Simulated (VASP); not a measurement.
**HfTc under changes of volume**

One of the cells (17.833 Å³/atom); the others are scaled copies at fixed shape and fractional positions:

```
Hf Tc
1.0
     3.29166    0.00000    0.00000
     0.00000    3.29166    0.00000
     0.00000    0.00000    3.29166
Hf Tc
1 1
Direct
  0.00000 0.00000 0.00000
  0.50000 0.50000 0.50000
```

| Quantity | Value |
| --- | --- |
| Program | VASP 6.6.1 |
| Functional | PBE |
| Potentials or basis | VASP PAW PBE potentials, release 64 (Hf_pv, Tc_pv) |
| Cutoff | 520 eV |
| k mesh | 8 × 8 × 8 |
| Occupations | fermi-dirac, width 0.05 eV |
| Spin | no spin polarisation |

```tsv
volume (Å³/atom)	energy over the lowest point (meV/atom)	pressure (GPa)
16.434	28.84	11.2
16.784	9.60	6.5
17.133	0.00	2.3
17.833	5.80	-4.8
18.182	19.58	-7.9
18.532	?	?
```

**Question.** What does the run at 18.532 Å³/atom give?

**Answer.** Energy over the lowest point 39.77 meV/atom; pressure -10.7 GPa.

Worked out: A Birch-Murnaghan fit of order 3 (a polynomial in V^(-2/3)) to the other rows has its minimum at 17.35 Å³/atom with B0 = V·E''(V) = 184 GPa and B' = 4.2. It gives 39.72 meV/atom at 18.532 Å³/atom, against the run's 39.77, and -dE/dV = -10.6 GPa, against -10.7.

Energies are extrapolated to zero smearing.

Timing: 6 timed runs behind this (PBE equation of state; inputs of 2 atoms) needed 17 to 34 s of wall time each (median 21 s), on one MPI rank of AMD EPYC 7R13 (Zen 3). Launch command: `mpirun -np 1 vasp_std > vasp.out`. The hosts were shared with other jobs, which can slow a run.
